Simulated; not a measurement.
# GdP (Fm-3m) under compression and expansion

```
CELL_PARAMETERS angstrom
0.00000 2.86994 2.86994
2.86994 0.00000 2.86994
2.86994 2.86994 0.00000
ATOMIC_POSITIONS crystal
Gd 0.00000 0.00000 0.00000
P 0.50000 0.50000 0.50000
```

The reference geometry is a structure from the Materials Project; nothing is relaxed.

Settings: PBE, 9×9×9 k mesh, Fermi–Dirac smearing of 0.05 eV. PAW means the program on its default frozen-core files; LAPW is all-electron LAPW. Site moments are integrated in spheres about the atoms, whose radii differ between the methods. Start moments of the first PAW run (μB): Gd1 7.

The cell shown is scaled evenly to other volumes, and every spin-polarised run starts from the same moments.

The search for lower states is left at its default.

| V/V₀ | Å³/atom | M PAW (μB/cell) | M LAPW (μB/cell) | largest site moment, PAW (μB) | P PAW (GPa) | P LAPW (GPa) | F − F(unpolarised), PAW (meV/atom) |
| --- | --- | --- | --- | --- | --- | --- | --- |
| 0.72 | 17.02 | 6.88 | – | 6.81 | ? | – | ? |
| 0.8 | 18.91 | 6.94 | 6.94 | 6.87 | 26.0 | 26.0 | ? |
| 0.85 | 20.09 | 6.96 | 6.96 | 6.90 | 17.0 | 16.9 | -3773 |
| 0.9 | 21.27 | 6.97 | 6.97 | 6.91 | 9.8 | 9.8 | -3817 |
| 0.95 | 22.46 | 6.98 | 6.98 | 6.93 | 4.2 | 4.1 | -3845 |
| 1 | 23.64 | 6.99 | 6.99 | 6.94 | -0.3 | -0.3 | -3862 |
| 1.05 | 24.82 | 6.99 | 6.99 | 6.94 | -3.8 | -3.8 | -3869 |
| 1.1 | 26.00 | 7.00 | – | 6.95 | -6.5 | – | -3870 |
| 1.18 | 27.89 | 7.00 | – | 6.95 | -9.6 | – | -3861 |

Problem. What belongs in the row "0.72", column "P PAW (GPa)"?

Solution. 46.4.

Problem. What belongs in the row "0.8", column "F − F(unpolarised), PAW (meV/atom)"?

Solution. -3715.

Problem. Give the missing entry: row "0.72", column "F − F(unpolarised), PAW (meV/atom)".

Solution. -3585.

The moments survive down to the smallest volume, V/V₀ = 0.72 at 46 GPa, where the largest is 6.81 μB.

Problem. How fast does the largest site moment change with volume about V₀?

Solution. d ln m/d ln V ≈ ln(6.943/6.926)/ln(1.05/0.95) = 0.02. A value this small marks a localised or saturated moment.

Problem. Fit a third-order Birch–Murnaghan equation to the PAW pressures of the magnetic runs between 0.85 and 1.11 V₀. What are the zero-pressure volume and bulk modulus?

Solution. V = 23.56 Å³/atom (0.997 V₀), B = 79 GPa, B′ = 3.8, with a worst miss of 0.02 GPa. Cell shape and inner coordinates are held, so these aren't the relaxed crystal's values unless symmetry fixes them.

Without U a semilocal functional puts the f levels too near the Fermi level, which can change moments and the order of magnetic states; site and cell moments are spin moments. Under strong compression frozen cores are worth checking against an all-electron run. Spin–orbit coupling is left out although heavy atoms are present. In at least one run the program's final test of stability wasn't made or came to no verdict. With open f shells a run can end in a state that isn't the lowest. None of this fixes the real material's magnetic order: only patterns that fit the cell were computed, at zero temperature, with a functional that can overstate moments.

Cost: 24 timed runs behind this (inputs of 2 atoms) needed 1.2 to 24 s of wall time each (median 5.7 s), on one thread of Arm Neoverse V2. Launch command: `dft run input.yaml --threads 1 --pin off --max-ram 3072MiB --backend cpu --events-out ev --progress --plain --runs-dir out`. The hosts were shared, and the program was a development build.
